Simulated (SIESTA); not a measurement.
# MgMn2O4 (P2/m) in SIESTA: reference runs, part 2 of 2

SIESTA 5.4.2. Earlier steps stand in the parts before.

## Step 3: Single point, PBEsol, collinear spin, ferromagnetic start (atoms moved at random, drawn with an rms of 0.05 Å)

Input file MgMn2O4.fdf:

```
SystemName                      MgMn2O4
SystemLabel                     MgMn2O4
NumberOfSpecies                 3
NumberOfAtoms                   7
%block ChemicalSpeciesLabel
  1  25 Mn
  2  12 Mg
  3   8 O
%endblock ChemicalSpeciesLabel

LatticeConstant                 1.0 Ang
%block LatticeVectors
     5.3233656925     0.0000000000     0.0000000000
     0.0000000000     2.8766560000     0.0000000000
    -0.3615494547     0.0000000000     5.6045212406
%endblock LatticeVectors
AtomicCoordinatesFormat         Fractional
%block AtomicCoordinatesAndAtomicSpecies
     0.5061670000     0.4905350000     0.5063940000  1  Mn
    -0.0121570000     0.0046870000    -0.0045190000  1  Mn
     0.5025270000     0.0055710000     0.0003820000  2  Mg
     0.2198380000     0.5066820000     0.8954070000  3  O
     0.3435530000     0.0024320000     0.3108950000  3  O
     0.6584650000     0.0155910000     0.6799890000  3  O
     0.7732790000     0.5005670000     0.1084650000  3  O
%endblock AtomicCoordinatesAndAtomicSpecies

%block kgrid.MonkhorstPack
    5   0   0  0.0
    0   9   0  0.0
    0   0   5  0.0
%endblock kgrid.MonkhorstPack
XC.Functional                   GGA
XC.Authors                      PBEsol
PAO.BasisSize                   DZP
PAO.EnergyShift                 0.003 Ry
Mesh.Cutoff                     800 Ry
Spin                            polarized
%block DM.InitSpin
    1   4.000
    2   4.000
    3   0.000
    4   0.000
    5   0.000
    6   0.000
    7   0.000
%endblock DM.InitSpin
OccupationFunction              FD
ElectronicTemperature           0.05 eV
MaxSCFIterations                200
SCF.MustConverge                false
SCF.Mixer.Method                Pulay
SCF.Mixer.Weight                0.1
SCF.Mixer.History               10
SCF.DM.Tolerance                5.0e-05
SCF.H.Tolerance                 1.0e-03 eV
WriteForces                     true
Charge.Mulliken                 end
%block PAO.Basis
  Mn 5
  n=3 0 2
    2.738 0.000
  n=4 0 2
    7.595 0.000
  n=3 1 2
    3.070 0.000
  n=4 1 1
    7.595
  n=3 2 2
    5.098 0.000
  Mg 4
  n=2 0 2
    2.604 0.000
  n=3 0 2
    8.229 0.000
  n=2 1 2
    2.943 0.000
  n=3 1 1
    8.229
%endblock PAO.Basis
```

Potentials or basis: PseudoDojo 0.4 standard (PBEsol files), DZP (energy shift 0.003 Ry; two zetas on semicore shells).

Run with:

```
> siesta MgMn2O4.fdf > MgMn2O4.out 2>&1
```

MgMn2O4.out:

```text
Version         : 5.4.2

[... 6 lines left out ...]
 NOTE: Please see the manual for full details and compatibility measures.

reinit: Reading from file MgMn2O4.fdf

reinit: -----------------------------------------------------------------------
reinit: System Name: MgMn2O4
reinit: -----------------------------------------------------------------------
reinit: System Label: MgMn2O4
reinit: -----------------------------------------------------------------------

NOTE on units for spin output:
{S} is the spin magnetic moment, in units of the Bohr magneton,
assuming a g-factor for the electron spin of exactly 2.
The spin magnetic moment is then numerically equal to the charge inbalance,
in units of electrons, between the spin-up and -down channels.

initatom: Reading input for the pseudopotentials and atomic orbitals ----------
Species number:   1 Atomic number:   25 Label: Mn
Species number:   2 Atomic number:   12 Label: Mg
Species number:   3 Atomic number:    8 Label: O

Ground state valence configuration (from tables):   4s02  4p00  3d05  4f00
Ground state valence configuration (from tables):   3s02  3p00  3d00  4f00
Ground state valence configuration (from tables):   2s02  2p04  3d00  4f00

---- Processing specs for species: Mn
Reading pseudopotential information in PSML from:
  Mn.psml
PSML file version: 1.1
Using libxc ids:  116 133
GGA--PBEsol XC_GGA_X_PBE_SOL--XC_GGA_C_PBE_SOL ps
Semicore shell(s) with  8 electrons included in the valence for Mn

---- Processing specs for species: Mg
Reading pseudopotential information in PSML from:
  Mg.psml
[... 932 lines left out ...]
               3Pdxy   3Pdyz   3Pdz2   3Pdxz   3Pdx2-y2
   4  3.476   0.971  -0.047   0.982   1.060   1.039  -0.177  -0.158  -0.210
              0.003   0.003   0.002   0.003   0.004
   5  3.454   0.980  -0.049   0.928   1.032   1.030  -0.129  -0.194  -0.161
              0.004   0.003   0.004   0.003   0.003
   6  3.495   0.984  -0.056   0.939   1.074   1.038  -0.137  -0.211  -0.159
              0.005   0.004   0.005   0.004   0.005
   7  3.492   0.979  -0.054   0.989   1.061   1.060  -0.184  -0.168  -0.212
              0.004   0.004   0.003   0.004   0.005

mulliken: Qtot =       36.000

mulliken: Spin DOWN

Species: Mn
Atom  Qatom  Qorb
               3s      3s      4s      4s      3py     3pz     3px     3py
               3pz     3px     4py     4pz     4px     3dxy    3dyz    3dz2
               3dxz    3dx2-y2 3dxy    3dyz    3dz2    3dxz    3dx2-y2
   1  4.923   0.970   0.019   0.143  -0.039   0.976   0.978   0.978   0.023
              0.026   0.021   0.030   0.055   0.062   0.185   0.245   0.109

              0.098   0.107  -0.017  -0.018  -0.012  -0.004  -0.011
   2  4.924   0.965   0.018   0.032   0.036   0.976   0.980   0.978   0.024
              0.021   0.023   0.036   0.067   0.087   0.266   0.132   0.109

              0.129   0.130  -0.021  -0.013  -0.014  -0.015  -0.020

Species: Mg
Atom  Qatom  Qorb
               2s      2s      3s      3s      2py     2pz     2px     2py
               2pz     2px     3py     3pz     3px
   3  4.473   0.977   0.016   0.083   0.086   0.982   0.980   0.982   0.022
              0.025   0.021   0.094   0.089   0.117

Species: O
Atom  Qatom  Qorb
               2s      2s      2py     2pz     2px     2py     2pz     2px
               3Pdxy   3Pdyz   3Pdz2   3Pdxz   3Pdx2-y2
   4  3.431   0.973  -0.051   1.002   0.995   1.049  -0.178  -0.160  -0.210
              0.003   0.002   0.002   0.002   0.002
   5  3.405   0.982  -0.054   0.951   1.014   0.983  -0.131  -0.189  -0.165
              0.003   0.003   0.002   0.002   0.002
   6  3.402   0.987  -0.061   0.956   1.011   0.974  -0.132  -0.191  -0.156
              0.003   0.003   0.002   0.002   0.003
   7  3.442   0.981  -0.057   1.006   1.011   1.048  -0.182  -0.172  -0.206
              0.003   0.003   0.002   0.002   0.002

mulliken: Qtot =       28.000

Mulliken Atomic Populations:
Atom #   charge [q] valence [e]      Sz [e]  Species
     1     1.269843   13.730157    3.884929  Mn
     2     1.276920   13.723080    3.874259  Mn
     3     1.050624    8.949376    0.003110  Mg
     4    -0.907893    6.907893    0.045081  O
     5    -0.858840    6.858840    0.049180  O
     6    -0.896792    6.896792    0.093395  O
     7    -0.933862    6.933862    0.049158  O
 Total    -0.000000                7.999113

Job completed
```

Run time: 2.5 min. Hardware: 1 thread of Intel Xeon 6975P-C (Granite Rapids), shared host; peak memory 0.5 GiB.

What came out:

* Free energy: -9330.0732 eV
* Pressure: -5.4 GPa
* Largest force: 2.093 eV/Å
* Band gap on the k mesh: 0.32 eV, direct
* Net moment: 8.00 μB per cell
* Site moments: Mn +3.88, +3.87; Mg +0.00; O +0.05, +0.09 μB

Forces in eV/Å, atoms in the order of the input:
```
Mn  -1.074  0.803 -1.606
Mn   1.363 -0.029  0.040
Mg  -0.874 -0.045  0.055
O   -0.856 -0.028 -0.009
O    0.563 -0.076  1.272
O    0.296 -0.764  0.555
O    0.578  0.136 -0.307
```

Levels at points of the mesh, in eV from the valence-band top:
Spin up:
```csv
k point,band 32,band 33,band 34,band 35,band 36,band 37,band 38,band 39,band 40
"(0.00, 0.00, 0.00)",-1.91,-1.87,-1.36,-0.64,0.00,0.96,2.23,3.37,6.69
```
Spin down:
```csv
k point,band 24,band 25,band 26,band 27,band 28,band 29,band 30,band 31,band 32,band 33
"(0.00, 0.00, 0.00)",-2.97,-2.82,-2.25,-1.87,-1.65,0.32,0.98,1.48,1.49,1.77
```

Caveat: short orbitals over semicore shells can move pressures by several GPa; an odd mesh through Γ misses points on the zone boundary, where band edges often lie; the basis of atomic orbitals isn't converged, which shifts pressures, moduli and gaps; only a ferromagnetic start was run, and an antiferromagnetic order may lie lower in energy.
